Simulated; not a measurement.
## TaRu: frozen-core PAW against all-electron methods

```
CELL_PARAMETERS angstrom
3.05300 -0.03053 -0.03053
-0.03053 3.05300 -0.03053
-0.03389 -0.03389 3.38900
ATOMIC_POSITIONS crystal
Ta 0.50000 0.50000 0.50000
Ru 0.00000 0.00000 0.00000
```

Atom numbers follow the list: Ta1, Ru2.

The cell comes from COD entry 1523017, which wasn't checked; take it as a given geometry. The listed cell was then made from it by scaling, straining or moving an atom.

Spin polarisation is left out, and whether a magnetic state lies lower isn't shown here.

Spin–orbit coupling is left out, though it moves levels of the heavy atoms by tenths of an eV or more.

All numbers are computed: DFT, LDA, PAW with the program's default frozen-core files, scalar-relativistic; DFT, LDA, all-electron PAW with datasets made for the crystal, scalar-relativistic; DFT, LDA, all-electron LAPW, scalar-relativistic.

For PAW: a Γ-centred 11×11×10 k mesh, Fermi–Dirac smearing of 0.05 eV, cutoff 420 eV, no spin polarisation; the PAW files were made with PBE, and the program remakes their frozen cores for this functional. The crystal-made all-electron datasets (AE datasets) take a cutoff of 260 eV at this cell. LAPW targets a basis error of 0.5 meV/atom. The runs share mesh, smearing and spin set-up. Plane-wave (PAW) pressures include the program's estimate of the Pulay term.

Stress and pressure are positive in compression.

The change that made this cell: equal xy, yz and zx engineering shear strains of -2 %.

No spin–orbit coupling: at heavy atoms the gradients can be off by tens of per cent for that reason.

In a metal, gradients converge slowly with the k mesh: the values move by tens of per cent from one mesh to another, at times in sign, so only the comparison on one mesh counts.

```json
{"quantity": "pressure (GPa)", "PAW": "-10.22", "AE datasets": "-10.09", "LAPW": "-10.09"}
{"quantity": "stress xx (GPa)", "PAW": "-10.71", "AE datasets": "-10.59", "LAPW": "-10.59"}
{"quantity": "stress zz (GPa)", "PAW": "-9.24", "AE datasets": "-9.08", "LAPW": "-9.08"}
{"quantity": "stress yz (GPa)", "PAW": "1.18", "AE datasets": "1.18", "LAPW": "1.18"}
{"quantity": "stress xz (GPa)", "PAW": "1.18", "AE datasets": "1.18", "LAPW": "1.18"}
{"quantity": "stress xy (GPa)", "PAW": "1.36", "AE datasets": "1.36", "LAPW": "1.36"}
{"quantity": "largest principal field gradient Vzz at Ta1 (10²¹ V/m²)", "PAW": "1.74", "AE datasets": "1.67", "LAPW": "–"}
{"quantity": "largest principal field gradient Vzz at Ru2 (10²¹ V/m²)", "PAW": "2.24", "AE datasets": "2.30", "LAPW": "–"}
```

PAW's pressure differs from the LAPW value by -0.13 GPa.

Run times: 3 timed runs behind this (inputs of 2 atoms) needed 13 s to 2.9 min of wall time each, on one thread of Intel Xeon Platinum 8488C (Sapphire Rapids). Launch command: `dft run input.yaml --threads 1 --pin off --max-ram 3072MiB --backend cpu --events-out ev --progress --plain --runs-dir out`. The hosts were shared with other jobs. The program was a development build.
